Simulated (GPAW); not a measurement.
Write an ASE script for GPAW 26.7.0 that does the following.

| Item | Value |
| --- | --- |
| Task | single point |
| Functional | PBEsol |
| Potentials or basis | PAW data sets generated in the run's folder for this functional |
| Cutoff | 600 eV |
| Basis | pw |
| k mesh | 9 × 9 × 7 |
| Occupations | fermi-dirac, width 0.05 eV |
| Spin | collinear spin, ferromagnetic start |
| Starting moments | [0.0, 4.0] μB |
| Maxiter | 150 |

The system is MnPt.

```xyz
2
Lattice="2.8300 0.0000 0.0000 0.0000 2.8300 0.0000 0.0000 0.0000 3.6600" Properties=species:S:1:pos:R:3 pbc="T T T"
Pt    1.4439    1.4354    1.8402
Mn    0.0088    0.0120   -0.0332
```

The cell isn't the ideal one: atoms moved at random, drawn with an rms of 0.05 Å.

These files were run (other wordings do the same):

run.py

```python
from ase import Atoms
from ase.dft.bandgap import bandgap
from ase.io import write
from ase.units import GPa
from gpaw import GPAW, PW, setup_paths

setup_paths.insert(0, '.')

atoms = Atoms(['Pt', 'Mn'],
              cell=[[2.83, 0.0, 0.0],
                    [0.0, 2.83, 0.0],
                    [0.0, 0.0, 3.66]],
              scaled_positions=[[0.51022, 0.507195, 0.502775],
                                [0.003123, 0.004253, -0.009065]],
              pbc=True)
atoms.set_initial_magnetic_moments([0.0, 4.0])

calc = GPAW(mode=PW(600),
            xc='PBEsol',
            kpts={'size': (9, 9, 7), 'gamma': True},
            occupations={'name': 'fermi-dirac', 'width': 0.05},
            nbands=29,
            convergence={'density': 1e-05, 'energy': 1e-05},
            maxiter=150,
            txt='gpaw.txt')
atoms.calc = calc
energy = atoms.get_potential_energy()
forces = atoms.get_forces()
stress = atoms.get_stress()
calc.write('gs.gpw')
write('result.traj', atoms)
print(f'Energy: {energy:.6f} eV')
print('Forces (eV/A):')
print(forces.round(4))
print('Stress (GPa):', (stress / GPa).round(3))
print('Moments:', calc.get_magnetic_moments().round(3))
print('Fermi level:', round(calc.get_fermi_level(), 4), 'eV')
print(f'Gap: {bandgap(calc)[0]:.4f} eV, direct: {bandgap(calc, direct=True)[0]:.4f} eV')
```

Potentials or basis: PAW data sets generated in the run's folder for this functional, pw.

Run with:

```console
$ gpaw-setup -f PBEsol Mn Pt
$ OMP_NUM_THREADS=1 python run.py
```

Results of the run:

```json
{
 "Pressure": "-3.5 GPa",
 "Largest force": "0.332 eV/Å",
 "Band gap on the k mesh": "none (metal or under the smearing width)",
 "Net moment": "4.10 μB per cell",
 "Site moments": "Pt +0.34; Mn +3.58 μB"
}
```

Run time: 4.5 min on 1 thread of Arm Neoverse V2 (shared host), peak memory 0.47 GiB.
